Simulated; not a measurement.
CdAg: what relativity and spin–orbit coupling change

```
Cd Ag
1.0
     3.33000    0.00000    0.00000
     0.00000    3.33000    0.00000
     0.00000    0.00000    3.33000
Cd Ag
1 1
Direct
  0.50000 0.50000 0.50000
  0.00000 0.00000 0.00000
```

Atoms are numbered in the order listed.

The cell is COD entry 9008796, as deposited and not checked against the literature; nothing was relaxed.

One fixed cell is solved with PBE by full-potential LAPW under different relativistic treatments. Pressure is positive in compression.

Numerical set-up: a Γ-centred 12×12×12 k mesh, Fermi–Dirac smearing of 0.05 eV, basis error target 0.25 meV/atom, no spin polarisation.

```json
{"setting": "scalar-relativistic", "P (GPa)": "4.41"}
{"setting": "non-relativistic", "P (GPa)": "?"}
{"setting": "with spin–orbit coupling", "P (GPa)": "?"}
{"setting": "scalar-relativistic, point nuclei", "P (GPa)": "4.41"}
{"setting": "scalar-relativistic, inner shells corrected to Dirac", "P (GPa)": "4.42"}
```

**Question.** Give the missing entry: row "non-relativistic", column "P (GPa)".

**Answer.** 10.10.

**Question.** Fill in "P (GPa)" for the row "with spin–orbit coupling".

**Answer.** 4.26.

Timing: 5 timed runs behind this (inputs of 2 atoms) needed 35 s to 6.9 min of wall time each (median 38 s), on one thread of Arm Neoverse V1 (where recorded). Launch command of the longest: `dft run input.yaml --threads 1 --pin off --max-ram 2048MiB --backend cpu --events-out ev --progress --plain --runs-dir out`. Some hosts were shared with other jobs. The program was a development build.
